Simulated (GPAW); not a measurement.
# SnSeS (P3m1) in GPAW: convergence with smearing function

Aim: find how far smearing function must go before the results for SnSeS settle, at PBE. This setting moves, with any that are tied to it; all else stays.

All numbers are computed with GPAW 26.7.0; they aren't measurements. Logs are shortened: lines on timing, memory, paths and dates and some standing lists are left out, and cuts for length are marked. The log counts tension as positive stress, the text compression.

## Step 1: Starting point

It takes space group P3m1 (No. 156, trigonal). The conventional cell has a = 3.760 Å, b = 3.760 Å, c = 6.364 Å, α = 90.00°, β = 90.00°, γ = 120.00°. Sn (site symmetry 3m) is surrounded by 3 S at 2.61 Å and 3 Se at 2.69 Å. Around Se (site symmetry 3m) lie 3 Sn at 2.69 Å. S (site symmetry 3m) has 3 Sn at 2.61 Å as nearest neighbours.

The cell comes from a database or a generator and needn't be the stable form of this composition.

## Step 2: With smearing function fermi-dirac

Contents of run.py:

```python
from ase import Atoms
from ase.dft.bandgap import bandgap
from ase.io import write
from ase.units import GPa
from gpaw import GPAW, PW

atoms = Atoms(['Sn', 'Se', 'S'],
              cell=[[3.76020271, 0.0, 0.0],
                    [-1.880101355, 3.2564310702, 0.0],
                    [0.0, 0.0, 6.36402501]],
              scaled_positions=[[0.3333333333, 0.6666666667, 0.00764606],
                                [0.0, 0.0, 0.7577104],
                                [0.6666666667, 0.3333333333, 0.23464454]],
              pbc=True)

calc = GPAW(mode=PW(600),
            xc='PBE',
            kpts={'size': (6, 6, 3), 'gamma': True},
            occupations={'name': 'fermi-dirac', 'width': 0.1},
            nbands=24,
            convergence={'density': 1e-05, 'energy': 1e-05},
            maxiter=100,
            txt='gpaw.txt')
atoms.calc = calc
energy = atoms.get_potential_energy()
forces = atoms.get_forces()
stress = atoms.get_stress()
calc.write('gs.gpw')
write('result.traj', atoms)
print(f'Energy: {energy:.6f} eV')
print('Forces (eV/A):')
print(forces.round(4))
print('Stress (GPa):', (stress / GPa).round(3))
print('Fermi level:', round(calc.get_fermi_level(), 4), 'eV')
print(f'Gap: {bandgap(calc)[0]:.4f} eV, direct: {bandgap(calc, direct=True)[0]:.4f} eV')
```

Potentials or basis: GPAW PAW data sets (gpaw-data 1.2.1), pw.

Launch:

```sh
> OMP_NUM_THREADS=1 python run.py
```

Run time: 26 s. Hardware: 1 thread of Arm Neoverse V1, shared host; peak memory 0.18 GiB.

Results (log left out):

```yaml
Free_energy: -12.6871 eV
Pressure: 1.8 GPa
Largest_force: 0.219 eV/Å
Band_gap_on_the_k_mesh: 1.00 eV, indirect (least direct gap 1.41 eV)
```

## Step 3: With smearing function gaussian

Changes to run.py since step 2:

```diff
@@ -18,3 +18,3 @@
             kpts={'size': (6, 6, 3), 'gamma': True},
-            occupations={'name': 'fermi-dirac', 'width': 0.1},
+            occupations={'name': 'methfessel-paxton', 'order': 0, 'width': 0.1},
             nbands=24,
```

Potentials or basis: GPAW PAW data sets (gpaw-data 1.2.1), pw.

Launch:

```sh
> OMP_NUM_THREADS=1 python run.py
```

Run time: 25 s. Hardware: 1 thread of Arm Neoverse V1, shared host; peak memory 0.18 GiB.

Results (log left out):

- Free energy: -12.6869 eV
- Pressure: 1.8 GPa
- Largest force: 0.215 eV/Å
- Band gap on the k mesh: 1.00 eV, indirect (least direct gap 1.41 eV)

## Step 4: With smearing function marzari-vanderbilt

Changes to run.py since step 3:

```diff
@@ -18,3 +18,3 @@
             kpts={'size': (6, 6, 3), 'gamma': True},
-            occupations={'name': 'methfessel-paxton', 'order': 0, 'width': 0.1},
+            occupations={'name': 'marzari-vanderbilt', 'width': 0.1},
             nbands=24,
```

Launch:

```sh
> OMP_NUM_THREADS=1 python run.py
```

Wall time 25 s (1 thread of Arm Neoverse V1, shared host); peak memory 0.18 GiB.

It converged, with:

* Free energy: -12.6869 eV
* Pressure: 1.8 GPa
* Largest force: 0.215 eV/Å
* Band gap on the k mesh: 1.00 eV, indirect (least direct gap 1.41 eV)

## Step 5: With smearing function methfessel-paxton

Changes to run.py since step 4:

```diff
@@ -18,3 +18,3 @@
             kpts={'size': (6, 6, 3), 'gamma': True},
-            occupations={'name': 'marzari-vanderbilt', 'width': 0.1},
+            occupations={'name': 'methfessel-paxton', 'width': 0.1},
             nbands=24,
```

Launch:

```sh
> OMP_NUM_THREADS=1 python run.py
```

Run time: 25 s. Hardware: 1 thread of Arm Neoverse V1, shared host; peak memory 0.18 GiB.

It converged, with:

```yaml
Free_energy: -12.6869 eV
Pressure: 1.8 GPa
Largest_force: 0.215 eV/Å
Band_gap_on_the_k_mesh: 1.00 eV, indirect (least direct gap 1.41 eV)
```

## Step 6: With smearing function tetrahedron-method

Changes to run.py since step 5:

```diff
@@ -18,3 +18,3 @@
             kpts={'size': (6, 6, 3), 'gamma': True},
-            occupations={'name': 'methfessel-paxton', 'width': 0.1},
+            occupations={'name': 'tetrahedron-method'},
             nbands=24,
```

Potentials or basis: GPAW PAW data sets (gpaw-data 1.2.1), pw.

Launch:

```sh
> OMP_NUM_THREADS=1 python run.py
```

Run time: 25 s. Hardware: 1 thread of Arm Neoverse V1, shared host; peak memory 0.18 GiB.

Results (log left out):

| Property | Result |
| --- | --- |
| Free energy | -12.6869 eV |
| Pressure | 1.8 GPa |
| Largest force | 0.215 eV/Å |
| Band gap on the k mesh | 1.00 eV, indirect (least direct gap 1.41 eV) |

## Step 7: With smearing function improved-tetrahedron-method

Changes to run.py since step 6:

```diff
@@ -18,3 +18,3 @@
             kpts={'size': (6, 6, 3), 'gamma': True},
-            occupations={'name': 'tetrahedron-method'},
+            occupations={'name': 'improved-tetrahedron-method'},
             nbands=24,
```

Launch:

```sh
> OMP_NUM_THREADS=1 python run.py
```

Run time: 25 s. Hardware: 1 thread of Arm Neoverse V1, shared host; peak memory 0.18 GiB.

Results (log left out):

```yaml
Free_energy: -12.6869 eV
Pressure: 1.8 GPa
Largest_force: 0.215 eV/Å
Band_gap_on_the_k_mesh: 1.00 eV, indirect (least direct gap 1.41 eV)
```

## Step 8: With smearing function fixed

Changes to run.py since step 7:

```diff
@@ -18,3 +18,3 @@
             kpts={'size': (6, 6, 3), 'gamma': True},
-            occupations={'name': 'improved-tetrahedron-method'},
+            occupations={'width': 0.0},
             nbands=24,
```

Potentials or basis: GPAW PAW data sets (gpaw-data 1.2.1), pw.

Launch:

```sh
> OMP_NUM_THREADS=1 python run.py
```

gpaw.txt:

```text
__  _  _
 | _ |_)|_||  |
 |__||  | ||/\| - 26.7.0

Input parameters:
  mode=PW(ecut=600.0),
  convergence={'density': 1e-05, 'energy': 1e-05},
  kpts=MonkhorstPack(size=(6, 6, 3), gamma=True),
  maxiter=100,
  nbands=24,
  occupations=Occupations(width=0.0),
  xc=XC(name='PBE')

Diagonalizing LCAO Hamiltonian
Converting LCAO to pw mode

       Se

            S
        Sn

Atoms  # Å, Bohr magnetons
|   | symbol |         x |        y |        z |    initial magnetic moments |
|---|--------|-----------|----------|----------|-----------------------------|
| 0 |     Sn | -0.000000 | 2.170954 | 0.048660 | ( 0.0000,  0.0000,  0.0000) |
| 1 |     Se |  0.000000 | 0.000000 | 4.822088 | ( 0.0000,  0.0000,  0.0000) |
| 2 |      S |  1.880101 | 1.085477 | 1.493284 | ( 0.0000,  0.0000,  0.0000) |

Unit cell  # Å
| periodic |         x |        y |        z |  lengths |     angles |
|----------|-----------|----------|----------|----------|------------|
|      yes |  3.760203 | 0.000000 | 0.000000 | 3.760203 |  90.000000 |
|      yes | -1.880101 | 3.256431 | 0.000000 | 3.760203 |  90.000000 |
|      yes |  0.000000 | 0.000000 | 6.364025 | 6.364025 | 120.000000 |

Number of symmetries: 6
Symmetry operations  # r_c * U_cc + t_c -> r_c
|   | kind |            matrix            |
|---|------|------------------------------|
| 0 |  σ   |  1, 1, 0,  0,-1, 0,  0, 0, 1 |
| 1 |  E   |  1, 0, 0,  0, 1, 0,  0, 0, 1 |
| 2 |  C3  |  0, 1, 0, -1,-1, 0,  0, 0, 1 |
| 3 |  σ   |  0,-1, 0, -1, 0, 0,  0, 0, 1 |
| 4 |  σ   | -1, 0, 0,  1, 1, 0,  0, 0, 1 |
| 5 |  C3  | -1,-1, 0,  1, 0, 0,  0, 0, 1 |

BZ-sampling:
  Number of BZ points: 108
  Number of IBZ points: 17

  Monkhorst-Pack size: [6, 6, 3]
  Monkhorst-Pack shift: [0.08333333333333333, 0.08333333333333333, 0.0]

K-points  # in reciprocal-cell coordinates
|     |                                coordinates |     weight |
|-----|--------------------------------------------|------------|
|   0 | (  0.00000000,   0.00000000,   0.00000000) | 0.00925926 |
|   1 | (  0.00000000,   0.00000000,   0.33333333) | 0.01851852 |
|   2 | (  0.16666667,   0.00000000,  -0.33333333) | 0.05555556 |
|   3 | (  0.16666667,   0.00000000,   0.00000000) | 0.05555556 |
|   4 | (  0.16666667,   0.00000000,   0.33333333) | 0.05555556 |
|   5 | (  0.33333333,  -0.16666667,   0.00000000) | 0.05555556 |
|   6 | (  0.33333333,  -0.16666667,   0.33333333) | 0.11111111 |
|   7 | (  0.33333333,   0.00000000,  -0.33333333) | 0.05555556 |
|   8 | (  0.33333333,   0.00000000,   0.00000000) | 0.05555556 |
|   9 | (  0.33333333,   0.00000000,   0.33333333) | 0.05555556 |
| ... |                                            |            |
|  16 | (  0.50000000,   0.50000000,   0.33333333) | 0.05555556 |

Plane wave coefficients: 2625
Cutoff: 600.0 eV

Spin-components: 1 (collinear spins)
Bands:           24
Projectors:      16
Spin-degeneracy: 2
Datatype:        complex128

Parallelization:
  kpt:    1
  domain: 1
  band:   1

Density:
  Valence electrons: 26.0
  Components: 1
  Grid points: [24 24 36]
  Charge: 0.0  # |e|

Potential:
  Grid points: [24 24 36]

species:
  Sn:
    name:    Tin
    Z:       50.0
    valence: 14
    core:    36
    charge:  0.0  # [|e|]
    compensation charges:
      type: gauss
      rc: 0.38  # [Å]
      lmax: 2
    cutoffs:
      filter: 2.23  # [Å]
      core: 2.35  # [Å]
    projectors
    | kind |    occ | energy [eV] | rcut [Å] |
    |------|--------|-------------|----------|
    |   5s |  2.000 |     -10.538 |    1.201 |
    |   5p |  2.000 |      -3.696 |    1.270 |
    |   4d | 10.000 |     -25.845 |    1.185 |
    |    s |        |      16.674 |    1.201 |
    |    p |        |      23.515 |    1.270 |
    |    d |        |       1.367 |    1.185 |

    Using partial waves for Sn as LCAO basis

  Se:
    name:    Selenium
    Z:       34.0
    valence: 6
    core:    28
    charge:  0.0  # [|e|]
    compensation charges:
      type: gauss
      rc: 0.27  # [Å]
      lmax: 2
    cutoffs:
      filter: 1.77  # [Å]
      core: 2.67  # [Å]
    projectors
    | kind |    occ | energy [eV] | rcut [Å] |
    |------|--------|-------------|----------|
    |   4s |  2.000 |     -17.277 |    0.847 |
    |   4p |  4.000 |      -6.512 |    1.005 |
    |    s |        |       9.935 |    0.847 |
    |    p |        |      20.699 |    1.005 |
    |    d |        |       0.000 |    0.847 |

    Using partial waves for Se as LCAO basis

  S:
    name:    Sulfur
    Z:       16.0
    valence: 6
    core:    10
    charge:  0.0  # [|e|]
    compensation charges:
      type: gauss
      rc: 0.24  # [Å]
      lmax: 2
    cutoffs:
      filter: 1.77  # [Å]
      core: 1.66  # [Å]
    projectors
    | kind |    occ | energy [eV] | rcut [Å] |
    |------|--------|-------------|----------|
    |   3s |  2.000 |     -17.254 |    0.974 |
    |   3p |  4.000 |      -7.008 |    0.979 |
    |    s |        |       9.957 |    0.974 |
    |    p |        |      20.203 |    0.979 |
    |    d |        |       0.000 |    0.900 |

    Using partial waves for S as LCAO basis

Reference energy: -244971.845335  # eV

eigensolver:
  PPCG
  Converge bands: occupied
  niter=2

density mixing:
  MSR1-Mixer
  Pratt-step length: 0.05
  Maximum mixing coefficient: 0.75
  Old densities: 10
  SVD Regularization: 0.005
  Good broyden scale: 1.0
  Trust region scale: 1.0
  Backstep threshold: 4.0
  History deletion threshold: 6.0
  Fourier metric: weight=20.0, sigma=0.015

occupation numbers:
  # Zero width

poisson solver:
  ecut: 4800.0  # eV

xc functional:
  name: PBE with 2 nearest neighbor stencil

convergence criteria:
- Maximum integral of absolute [dens]ity change: 1e-05 electrons / valence electron
- Maximum [total energy] change in last 3 cyles: 1e-05 eV / valence electron
- Maximum integral of absolute [eigenst]ate change: 4e-08 eV^2 / valence electron
maximum number of iterations: 100

SCF iterations
|iter     | |      energy | eigst |  dens |
|---------|-|-------------|-------|-------|
|iter:   1| |  -13.038777 | +0.06 |       |
|iter:   2| |  -12.961135 | -1.94 | -1.17 |
|iter:   3| |  -12.700600 | -1.79 | -1.22 |
|iter:   4| |  -12.687128 | -2.61 | -1.68 |
|iter:   5| |  -12.687334 | -3.92 | -2.11 |
|iter:   6| |  -12.686948 | -4.13 | -2.41 |
|iter:   7| |  -12.686846 | -5.15 | -3.00 |
|iter:   8| |  -12.686853c| -6.17 | -3.43 |
|iter:   9| |  -12.686854c| -7.22 | -4.01 |
|iter:  10| |  -12.686855c| -7.62c| -4.62 |
|iter:  11| |  -12.686855c| -8.21c| -5.49c|

Converged in 11 steps
Energy contributions relative to reference atoms: (reference = -244971.845335)

Energy contributions:
  Kinetic:          22.490721
  Coulomb:         -20.782596
  Zero:              0.015165
  External:          0.000000
  Xc:              -14.410145
  Entropy:           0.000000
  Spinorbit:         0.000000
  ----------------------------
  Free energy:     -12.686855
  Extrapolated:    -12.686855

dipole moment: (-8.321743, -11.180291, -20.108967)  # |e|*Ang

Fermi level: 4.647
Eigenvalues  # (at kpt = [0.000, 0.000, 0.000])
| band index |      eig [eV] | occ [0-2] |
|------------|---------------|-----------|
|          0 |       -16.964 |     2.000 |
|        ... |               |           |
|          5 |        -9.512 |     2.000 |
|          6 |        -7.815 |     2.000 |
|          7 |        -1.500 |     2.000 |
|          8 |         3.219 |     2.000 |
|          9 |         3.219 |     2.000 |
|         10 |         3.841 |     2.000 |
[... 8 lines left out ...]
|         19 |        13.251 |     0.000 |
|         20 |        13.771 |     0.000 |
|        ... |               |           |
|         23 |        15.253 |     0.000 |

Gap: 1.000 eV
Transition (v -> c):
  (s=0, k=1, n=12, [0.00, 0.00, 0.33]) -> (s=0, k=16, n=13, [0.50, 0.50, 0.33])
Direct/indirect transitions are different
Direct gap: 1.406 eV
Transition at: (s=0, k=0, n=12, [0.00, 0.00, 0.00])

Forces  # eV/Ang
|       x |       y |        z |
|---------|---------|----------|
| 0.00000 | 0.00000 |  0.01946 |  # Sn   0
| 0.00000 | 0.00000 | -0.21485 |  # Se   1
| 0.00000 | 0.00000 |  0.19548 |  # S    2

Stress tensor  # eV/Ang^3
|         x |         y |         z |
|-----------|-----------|-----------|
| -0.010578 |  0.000000 |  0.000000 |
|  0.000000 | -0.010578 | -0.000000 |
|  0.000000 | -0.000000 | -0.012124 |

# Writing to gs.gpw (mode='')
```

Wall time 25 s (1 thread of Arm Neoverse V1, shared host); peak memory 0.18 GiB.

What came out:

```yaml
Free_energy: -12.6869 eV
Pressure: 1.8 GPa
Largest_force: 0.215 eV/Å
Band_gap_on_the_k_mesh: 1.00 eV, indirect (least direct gap 1.41 eV)
```

## Step 9: Summary

| smearing function | energy less the tightest run, at zero smearing (meV/atom) | largest force (eV/Å) | SCF cycles | CPU time (s) | peak memory (GiB) |
| --- | --- | --- | --- | --- | --- |
| fermi-dirac | 0.20 | 0.219 | 11 | 26 | 0.18 |
| gaussian | 0.00 | 0.215 | 11 | 25 | 0.18 |
| marzari-vanderbilt | 0.00 | 0.215 | 11 | 25 | 0.18 |
| methfessel-paxton | 0.00 | 0.215 | 11 | 25 | 0.18 |
| tetrahedron-method | 0.00 | 0.215 | 11 | 25 | 0.18 |
| improved-tetrahedron-method | 0.00 | 0.215 | 11 | 25 | 0.18 |
| fixed | 0.00 | 0.215 | 11 | 25 | 0.18 |

Against the tightest run, the energy stays within 1 meV/atom from fermi-dirac on; the largest force stays within 0.005 eV/Å from fermi-dirac on. The tightest run that finished is the yardstick and may itself not be fully converged.

Caveats: spin-orbit coupling is left out, which moves the levels of the heavy elements; an odd mesh through Γ misses points on the zone boundary, where band edges often lie; this functional lacks dispersion, which binds the layers, so the pressure and a relaxed spacing across them are unreliable.
